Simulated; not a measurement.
# Trial inputs on YHg

All trials start from this input:

```yaml
crystal:
  lattice:
    - [3.682, 0.0, 0.0]
    - [0.0, 3.682, 0.0]
    - [0.0, 0.0, 3.682]
  atoms:
    - { symbol: "Y", position: [0.5, 0.5, 0.5] }
    - { symbol: Hg, position: [0.0, 0.0, 0.0] }
basis:
  ecutwfc: 420
kpoints:
  mp_grid: { grid: [4, 4, 4] }
hamiltonian:
  xc: pbe
scf:
  occupations: { method: gaussian, width: 0.1 }
output:
  forces: true
  stress: true
  eigenvalues: true
```

Command:

```bash
dft run input.yaml --threads 1 --pin off --max-ram 1331MiB --backend cpu --events-out ev --progress --plain --runs-dir out
```

The run converges in 6 SCF iterations on 10 irreducible k-points: pressure 2.20 GPa, no gap.

The inputs are trials, many of them unsound on purpose. Their numbers show the effect of the settings and aren't properties of the material. Each trial's input is given as a difference from the reference's; energies are extrapolated to zero smearing where there is one, and pressure is positive in compression.

Trial 1:

```diff
 crystal:
   lattice:
-    - [3.682, 0.0, 0.0]
-    - [0.0, 3.682, 0.0]
-    - [0.0, 0.0, 3.682]
+    - [3.6641044547, 0.013432463, 0.0898357759]
+    - [0.013432463, 3.5259424094, 0.0308257528]
+    - [0.0898357759, 0.0308257528, 3.6337425012]
 basis:
-  ecutwfc: 420
+  ecutwfc: 160
 hamiltonian:
+  pseudopotentials: { kind: paw, accuracy: perfect }
 scf:
-  occupations: { method: gaussian, width: 0.1 }
+  occupations: { method: cold, width: "0.02 Ry" }
+  n_extra_bands: 2
+  max_iter: 97
```

The program refuses the input:

```text
Error: YAML parse error: error: line 15 column 44: unknown variant `perfect`, expected one of standard, stringent, lanthanide_3plus
```

Next try, with these keys changed back:

```diff
 hamiltonian:
-  pseudopotentials: { kind: paw, accuracy: perfect }
```

The run converges in 8 SCF iterations on 36 irreducible k-points: energy 23.11 eV per atom above the reference, pressure 13.55 GPa (unreliable at so low a cutoff), no gap. It warns that the cutoff lies under the recommended one, 420 eV for these potentials.

Trial 2:

```diff
 crystal:
+  symmetry: { detect: true }
 kpoints:
-  mp_grid: { grid: [4, 4, 4] }
+  mp_grid: { kspacing: 1.3 }
 hamiltonian:
+  hubbard:
+    sites: [{ species: "Y", l: d, u_eff: 2.2 }]
+    projectors: ortho-atomic
 scf:
+  algorithm: direct_min
+  max_iter: 58
```

The run converges in 6 SCF iterations on 4 irreducible k-points: pressure 6.00 GPa, no gap. It warns that the count of filled bands differs between k-points. Under a U the state reached may not be the lowest.

Trial 3:

```diff
 kpoints:
-  mp_grid: { grid: [4, 4, 4] }
+  mp_grid: { grid: [1, 3, 1] }
 scf:
+  lower_state_search: "off"
```

The run converges in 9 SCF iterations on 2 irreducible k-points: energy 558 meV per atom below the reference, pressure 0.28 GPa, no gap. It warns that the mesh lowers the symmetry.

Trial 4 (one atom moved):

```diff
 crystal:
   atoms:
-    - { symbol: Hg, position: [0.0, 0.0, 0.0] }
+    - { symbol: Hg, position: [0.0, 0.1357957632, 0.0] }
```

The run converges in 6 SCF iterations on 18 irreducible k-points: energy 153 meV per atom above the reference, pressure 6.37 GPa, largest force 1.332 eV/Å, no gap.

Trial 5:

```diff
 kpoints:
-  mp_grid: { grid: [4, 4, 4] }
+  mp_grid: { grid: [2, 1, 5] }
 scf:
+  convergence: { dr2_threshold: "1e-2 eV" }
```

The run converges in 6 SCF iterations on 6 irreducible k-points: energy 504 meV per atom below the reference, pressure 3.18 GPa, no gap. It warns that the SCF threshold is loose for the forces; that the SCF threshold is loose for the stress; that the mesh lowers the symmetry.

Trial 6:

```diff
 basis:
-  ecutwfc: 420
+  ecutwfc: 160
 scf:
+  eigensolver: { kind: cg }
+  max_iter: 92
```

The program refuses the input:

```text
Error: YAML parse error: error: line 17 column 24: unknown variant `cg`, expected one of auto, dense, davidson, support_functions
```

Next try, with these keys changed back:

```diff
 scf:
-  eigensolver: { kind: cg }
```

The run converges in 8 SCF iterations on 10 irreducible k-points: energy 22.25 eV per atom above the reference, pressure 7.31 GPa (unreliable at so low a cutoff), no gap. It warns that the cutoff lies under the recommended one, 420 eV for these potentials.

Trial 7:

```diff
 crystal:
   atoms:
-    - { symbol: "Y", position: [0.5, 0.5, 0.5] }
+    - { symbol: "Y", position: [0.5, 0.5, 0.5], spin: 16.0 }
 kpoints:
+  band_path: { path: [[0, 0, 0], [0.5, 0, 0], [0.5, 0.5, 0.5]], npoints: 8 }
 scf:
-  occupations: { method: gaussian, width: 0.1 }
+  occupations: { method: methfessel_paxton, width: 0.76 }
+  lower_state_search: "off"
+  max_iter: 52
 output:
+  populations: true
+magnetization:
+  spin_polarized: true
```

The run converges in 16 SCF iterations on 10 irreducible k-points: energy 5.95 meV per atom below the reference, pressure 2.26 GPa, no gap, cell moment 0.00 μB. It warns that the starting moments were lost; that the state wasn't tested for a lower one.

Trial 8 (atoms moved):

```diff
 crystal:
   atoms:
-    - { symbol: "Y", position: [0.5, 0.5, 0.5] }
-    - { symbol: Hg, position: [0.0, 0.0, 0.0] }
+    - { symbol: "Y", position: [0.495915977, 0.5189105743, 0.4821933207], spin: 0.1 }
+    - { symbol: Hg, position: [-0.0245573315, -0.0278479191, 0.0171674598] }
 basis:
-  ecutwfc: 420
+  ecutwfc: 340
+  xc_grid: 3
 kpoints:
-  mp_grid: { grid: [4, 4, 4] }
+  mp_grid: { grid: [2, 2, 2] }
 scf:
-  occupations: { method: gaussian, width: 0.1 }
+  occupations: { method: fermi_dirac, width: 0.044 }
+  lower_state_search: "off"
+  max_iter: 100
 output:
+  populations: true
+magnetization:
+  spin_polarized: true
```

The run converges in 17 SCF iterations on 8 irreducible k-points: energy 161 meV per atom below the reference, pressure 4.43 GPa, largest force 0.402 eV/Å, no gap, cell moment 0.00 μB. It warns that the cutoff lies under the recommended one, 420 eV for these potentials; that the count of filled bands differs between k-points; that the starting moments were lost.

Wall time of the runs with 2 atoms in the input, where recorded: PBE single point (8 runs), 1.3 to 8.1 s each; PBE+U single point, 3 s. They ran on one thread (processor not recorded). This isn't a like-for-like benchmark. The program was a development build.
